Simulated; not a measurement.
**CaZn2Sb2: further runs on the relaxed cell**

The task here is to estimate one member of a computed series from the others.

Program: an electronic-structure code. Level of theory: DFT PBE, scalar-relativistic, plane waves, PAW. These are calculated values, not measurements.

1 further run of the same task is left out (set aside as unsound or not needed).

### The starting structure

Symmetry: P-3m1, No. 164, trigonal system. Conventional cell: a = 4.491 Å, b = 4.491 Å, c = 7.474 Å, α = 90.00°, β = 90.00°, γ = 120.00°. Ca (site symmetry -3m) has 6 Sb at 3.23 Å as nearest neighbours. Zn (site symmetry 3m) has 4 Sb at 2.72 to 2.81 Å as nearest neighbours. Sb (site symmetry 3m) is surrounded by 4 Zn at 2.72 to 2.81 Å.

As a file:

```
CELL_PARAMETERS angstrom
4.49107 0.00000 0.00000
-2.24554 3.88938 0.00000
0.00000 0.00000 7.47441
ATOMIC_POSITIONS crystal
Ca 0.00000 0.00000 0.00000
Zn 0.33333 0.66667 0.63321
Zn 0.66667 0.33333 0.36679
Sb 0.33333 0.66667 0.25708
Sb 0.66667 0.33333 0.74292
```

It is the result of an earlier relaxation at this level (volume 26.11 Å³/atom; gap on the mesh: none (metal)).

The first run:

input.yaml reads:

```yaml
crystal:
  lattice:
    - [4.4910741535, 0.0, 0.0]
    - [-2.2455370767, 3.8893843072, 0.0]
    - [0.0, 0.0, 7.474411218]
  atoms:
    - { symbol: Ca, position: [0.0, 0.0, 0.0] }
    - { symbol: Zn, position: [0.3333333333, 0.6666666667, 0.633214615] }
    - { symbol: Zn, position: [0.6666666667, 0.3333333333, 0.366785385] }
    - { symbol: Sb, position: [0.3333333333, 0.6666666667, 0.2570839816] }
    - { symbol: Sb, position: [0.6666666667, 0.3333333333, 0.7429160184] }
basis:
  ecutwfc: 420
kpoints:
  mp_grid: { grid: [9, 9, 6] }
hamiltonian:
  xc: pbesol
scf:
  occupations: { method: gaussian, width: 0.1 }
output:
  forces: true
  stress: true
  eigenvalues: true
relax:
  adjacent_minimum: "off"
  f_tol: 0.005
  max_steps: 50
  cell: { stress_tol: 0.05 }
```

Launch:

```
$ dft run input.yaml --threads 2 --pin off --max-ram 5120MiB --backend cpu --events-out ev --progress --plain --runs-dir out
```

Among the steps run: Relaxing with PBEsol; Relaxing with PBE+D3(BJ); Relaxing with LDA; The cell under r2SCAN.

One table of the session follows, with a row left open; its other results are not shown here.

It belongs to the step «Relaxed cells side by side». 

| functional | a (Å) | b (Å) | c (Å) | volume (Å³/atom) |
| --- | --- | --- | --- | --- |
| PBE | 4.491 | 4.491 | 7.474 | 26.11 |
| PBEsol | 4.413 | 4.413 | 7.339 | 24.75 |
| PBE+D3(BJ) | 4.417 | 4.417 | 7.323 | 24.75 |
| LDA | ? | ? | ? | ? |
| r2SCAN | 4.441 | 4.441 | 7.462 | 25.49 |

**Question.** Estimate the row for LDA.

As computed: a (Å): 4.359; b (Å): 4.359; c (Å): 7.228; volume (Å³/atom): 23.79. In the column «a (Å)» it is the lowest.

Wall times with 5 atoms in the input, where recorded: PBE cell relaxation, 41 s; PBEsol cell relaxation, 2.3 min; PBE+D3(BJ) cell relaxation, 2.4 min; LDA cell relaxation, 2.8 min; r2SCAN cell relaxation, 5 min. They ran on 2 threads of AMD EPYC (Zen 3) or Arm Neoverse V2. Each time covers all that its run computed. The hosts were shared, so the times are rough. The program was a development build.
